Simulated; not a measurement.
RbNbCl6: 35Cl NMR of the central transition

Cell: a computed structure from the Materials Project (it need not be an observed phase), atoms as given.

Space group C2/c (No. 15); a = 12.0882, b = 6.2777, c = 12.2077 Å, β = 101.71°.

| site | Wyckoff | site symmetry | x | y | z |
| --- | --- | --- | --- | --- | --- |
| Rb | 4e | 2 | 0.5000 | 0.3934 | 0.7500 |
| Nb | 4c | -1 | 0.2500 | 0.7500 | 0.5000 |
| Cl5 | 8f | 1 | 0.4205 | 0.8954 | 0.6055 |
| Cl9 | 8f | 1 | 0.7141 | 0.0854 | 0.6647 |
| Cl13 | 8f | 1 | 0.1486 | 0.9429 | 0.0366 |

One atom of each set is listed; the run and its k-mesh use a cell of 16 atoms with edges of 6.81, 6.81, 12.21 Å.

All values are calculated (DFT, r2SCAN, plane waves and PAW, scalar-relativistic, 500 eV cutoff, Γ-centred 5×5×3 k-points, Fermi–Dirac smearing 0.02 eV), not measured.

35Cl has I = 3/2 and Q = -81.12 mb (Pyykkö 2018); at 23.5 T its Larmor frequency is ν₀ = 98.1 MHz. Only the quadrupole interaction is simulated: positions count from each site's isotropic chemical shift, and shift anisotropy, dipolar and J coupling are left out.

Task: Give C_Q, η, the quadrupolar product P_Q = |C_Q|(1 + η²/3)^½, the second-order isotropic shift and the breadth of the pattern (static powder) for each Cl site.

Result: 

| site | first shell | C_Q (MHz) | η | P_Q (MHz) | δ_QIS (ppm) | breadth (kHz) |
| --- | --- | --- | --- | --- | --- | --- |
| Cl5 | 1 Nb at 2.38 Å | -16.1 | 0.15 | 16.1 | -675 | 387 |
| Cl9 | 1 Nb at 2.38 Å | -15.1 | 0.28 | 15.2 | -603 | 375 |
| Cl13 | 1 Nb at 2.37 Å | -14.6 | 0.16 | 14.6 | -557 | 322 |

δ_QIS = −(ν_Q²/30ν₀²)[I(I+1) − 3/4](1 + η²/3) × 10⁶ ppm with ν_Q = 3|C_Q|/[2I(2I−1)]; it falls as 1/B₀² in ppm, and the breadth as 1/B₀ in kHz.

At Cl5, Cl9 and Cl13 V_zz points along its bond to Nb (within 3°) in each case.

Without spin–orbit coupling (the program notes it for Nb) the gradients can shift by some per cent, and by up to a factor of two, as the program warns.

Run time: the run behind this (16 atoms in its input) needed 89 s on one thread of Intel Xeon Platinum 8488C (Sapphire Rapids). Launch command: `dft run input.yaml --threads 1 --pin off --max-ram 2560MiB --backend cpu --events-out ev --progress --plain --runs-dir out`. The host was shared with other jobs. The program was a development build.
